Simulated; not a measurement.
**LiPd: strain energy, fitted**

LiPd, P-6m2, a = 2.798 Å, c = 4.162 Å. The structure is a COD entry; whether it is the stable form wasn't checked. The program: PBE, PAW, 420 eV, Γ-centred 18×18×10 mesh on 2 atoms, Gaussian smearing 0.10 eV; no spin polarisation. Series: equal strain along all axes, cell held, atoms fixed by symmetry; x is the strain in per cent. y is the free energy over the unstrained cell, V0 = 14.113 Å³/atom.

| x (%) | y (meV/atom) |
| --- | --- |
| -3.0 | ? |
| -2.0 | 13.95 |
| -1.0 | 3.35 |
| 0.0 | 0.00 |
| 1.0 | 3.09 |
| 2.0 | 11.90 |
| 3.0 | 25.79 |

Task: Fit y = c2 x² + c3 x³ to the other rows, turn c2 into a modulus, and predict the missing energy.

Result: Least squares on the rows shown. y = 3.2357 x² − 0.12411 x³. In eV per unit strain² c2 is 32.36; the stiffness is B for this strain (E = 9/2 B V0 ε², shape held): 2 × 32.36 × 160.2 / (9 × 14.113) = 82 GPa. At x = -3.0 the fit asked for gives 32.47 meV/atom. The run gave 32.70 meV/atom, so the fit is 0.23 meV/atom too low, 0.7 % of the span of the series, against an rms of 0.03 meV/atom on the fitted rows. The row lies outside the fitted range. With a term in x⁴ added, a fit to the same known rows predicts 32.71 meV/atom, so most of the miss is curvature that the known rows already hold.

Time and hardware: 7 of the runs behind this (PBE single point; inputs of 2 atoms) needed 3.3 to 9.1 s of wall time each (median 8.4 s), on one thread (processor not recorded). The program was a development build.
